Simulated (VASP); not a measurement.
YAs, 2 atoms in the cell. The structure is cubic, space group Fm-3m (No. 225). The conventional cell has a = 5.810 Å, b = 5.810 Å, c = 5.810 Å, α = 90.00°, β = 90.00°, γ = 90.00°. Y (site symmetry m-3m) has 6 As at 2.90 Å as nearest neighbours. Around As (site symmetry m-3m) lie 6 Y at 2.90 Å. 

```yaml
Program: VASP 6.6.1
Task: single point
Functional: LDA
Potentials_or_basis: VASP PAW LDA potentials, release 64 (Y_sv_GW, As_GW)
Cutoff: 550 eV
k_mesh: 8 × 8 × 8
Occupations: gaussian, width 0.05 eV
Spin: no spin polarisation
Further_INCAR_settings: ALGO = Fast; EDIFF = 1e-06; NBANDS = 15
```

Potentials or basis: VASP PAW LDA potentials, release 64 (Y_sv_GW, As_GW).

Command:

```console
$ cat potpaw_LDA.64/Y_sv_GW/POTCAR potpaw_LDA.64/As_GW/POTCAR > POTCAR
$ mpirun -np 1 vasp_std > vasp.out
```

Hardware: 1 thread of Intel(R) Xeon(R) 6975P-C (Granite Rapids), on a shared host.

Task: Estimate the wall time of this run.

Result: Run time: 18 s on 1 thread of Intel(R) Xeon(R) 6975P-C (Granite Rapids) (shared host), peak memory 0.18 GiB. Counts: scf iterations 17, k points 29.
